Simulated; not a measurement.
Sn on a Zr site in ZrSiO4

Level of theory: PBEsol, no spin polarisation, scalar-relativistic; plane waves to 420 eV (PAW set soft_2), k-mesh 2×2×2.

The relaxed host crystal (Kohn–Sham gap 4.70 eV):

```cif
data_structure
_symmetry_space_group_name_H-M 'P 1'
_symmetry_Int_Tables_number 1
_cell_length_a 5.5514
_cell_length_b 5.5514
_cell_length_c 5.5514
_cell_angle_alpha 106.846
_cell_angle_beta 106.846
_cell_angle_gamma 114.860
_cell_volume 130.82
loop_
_atom_site_label
_atom_site_type_symbol
_atom_site_fract_x
_atom_site_fract_y
_atom_site_fract_z
_atom_site_occupancy
Zr1 Zr 0.00000 0.00000 0.00000 1
Zr2 Zr 0.75000 0.25000 0.50000 1
Si1 Si 0.50000 0.50000 0.00000 1
Si2 Si 0.25000 0.75000 0.50000 1
O1 O 0.13461 0.31898 0.81563 1
O2 O 0.06898 0.75335 0.68437 1
O3 O 0.06898 0.38461 0.31563 1
O4 O 0.50335 0.31898 0.18437 1
O5 O 0.68102 0.49665 0.81563 1
O6 O 0.61539 0.93102 0.68437 1
O7 O 0.24665 0.93102 0.31563 1
O8 O 0.68102 0.86539 0.18437 1
```

Supercell of 36 atoms, rows of the matrix [[0,-1,-1],[1,0,1],[-2,-1,0]] times the cell vectors; Sn on a Zr site at (0.000, 0.000, 0.000) in fractions of the cell above. Atoms are relaxed at the host's cell. The cell loses 1 of its 6 Zr, so this is a heavily doped crystal.

Q: How does the lattice relax around the defect, and where do the electrons go?

A: Distances from the Sn atom (Å), by shell of the perfect crystal:

| shell | perfect crystal | relaxed, charge 0 |
| --- | --- | --- |
| 4 O | 2.13 | 2.13 |
| 4 O | 2.26 | 2.27 |
| 2 Si | 2.99 | 2.99 |

| charge | gap of the cell on the mesh (eV) | carriers |
| --- | --- | --- |
| 0 | 3.18 | none in the bands |

On this mesh the host's own supercell has a gap of 4.73 eV.

Formation energy of the neutral defect: 6.39 eV, taking atoms from and to the elements' standard states (no corrections for gases), so it belongs to those chemical potentials alone.

Caveats: semilocal functionals make gaps too small, which shifts levels too; small supercell, so energies and levels can be off by tenths of an eV; the atoms kept the symmetry of the start, so a distorted state could lie lower.

Tin replaces zirconium as an isovalent Sn(IV) ion, which fits the absence of carriers in the bands. The two ions are similar in size, so the oxygen shells hardly move: the shorter Sn–O distances stay at 2.13 Å and the longer ones go only from 2.26 to 2.27 Å.

The electronic effect is much larger, with the gap falling from 4.73 to 3.18 eV. The likely cause is an empty Sn 5s–O 2p antibonding state below the Zr 4d conduction band, since the 5s level of Sn(IV) lies low, as in SnO₂. The gap alone doesn't prove this assignment.

Size misfit can hardly account for the formation energy of 6.39 eV. It mainly reflects the exchange of strongly oxophilic zirconium for tin, which binds oxygen less strongly, with both metals as references. The value is therefore no sign that tin is insoluble in zircon when the oxides are the competing phases. Whether the empty state would trap an added electron remains open, as only the neutral cell was computed.

Timing: 4 of the runs behind this (inputs of 12 to 36 atoms) needed 3.7 to 19 s of wall time each, on 8 threads of Arm Neoverse V1. Among them: PBEsol single point (36 atoms), 3.7 s; PBEsol relaxation (36 atoms), 16 s; PBEsol cell relaxation (12 atoms), 19 s. Launch command: `dft run input.yaml --threads 8 --pin off --max-ram 16384MiB --backend cpu --events-out ev --progress --plain --runs-dir out`. The times give a sense of scale, and aren't a controlled comparison. The machines were shared, so the times are rough. The program was a development build.
